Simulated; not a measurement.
CsTiAlO4, one structure, two calculations

Cell: a Materials Project structure (computed, not necessarily an observed phase).

Space group Imm2 (No. 44); a = 5.8216, b = 9.1620, c = 10.1445 Å.

| site | Wyckoff | site symmetry | x | y | z |
| --- | --- | --- | --- | --- | --- |
| Cs1 | 2b | mm2 | 0.5000 | 0.0000 | 0.4515 |
| Cs2 | 2a | mm2 | 0.0000 | 0.0000 | 0.0483 |
| Ti | 4d | m.. | 0.5000 | 0.3008 | 0.1685 |
| Al | 4d | m.. | 0.0000 | 0.3119 | 0.3308 |
| O7 | 8e | 1 | 0.2447 | 0.7674 | 0.2519 |
| O11 | 4d | m.. | 0.0000 | 0.2509 | 0.4968 |
| O13 | 2b | mm2 | 0.0000 | 0.5000 | 0.3249 |
| O14 | 2a | mm2 | 0.0000 | 0.0000 | 0.6754 |

One atom of each set is listed; the run and its k-mesh use a cell of 14 atoms with edges of 7.43, 7.43, 7.43 Å.

First run. Level of theory: DFT, PBE, plane waves and PAW, scalar-relativistic, 420 eV cutoff, Γ-centred 5×5×5 k-points, Fermi–Dirac smearing 0.02 eV.

```csv
site,V_zz (10²¹ V/m²),η
Cs1,1.85,0.50
Cs2,2.45,0.31
Ti,2.26,0.41
Al,-1.52,0.18
O7,2.30,0.10
O11,2.42,0.07
O13,4.59,0.03
O14,1.72,0.19
```

Second run. The same atoms and settings, except that the functional is r2SCAN and the cutoff is 500 eV.

Task: What does the second run give?

Result: 

```
site   V_zz     η  change of V_zz
 Cs1   1.90  0.41           +0.05
 Cs2   2.51  0.30           +0.06
  Ti   2.16  0.45           -0.10
  Al  -1.54  0.17           -0.02
  O7   2.19  0.13           -0.11
 O11   2.30  0.08           -0.12
 O13   4.30  0.04           -0.29
 O14   1.80  0.14           +0.08
```

The largest change of V_zz is on O13, from 4.59 to 4.30. In per cent, |V_zz| changes by +3 on Cs, -4 on Ti, +1 on Al, -6 to +4 on O (all sites that start above 0.5).

Without spin–orbit coupling (the program notes it for Cs) the gradients can shift by some per cent, and by up to a factor of two, as the program warns.
For the second run: With these PAW files V_zz is typically within 2 to 3 % of all-electron values, but misses above 10 % occur on Al.

Time and hardware: of two timed runs behind this (inputs of 14 atoms), the shorter took 85 s of wall time and the longer 2.7 min, on one thread of Arm Neoverse V1. Launch command: `dft run input.yaml --threads 1 --pin off --max-ram 2560MiB --backend cpu --events-out ev --progress --plain --runs-dir out`. The hosts were shared with other jobs. The program was a development build.
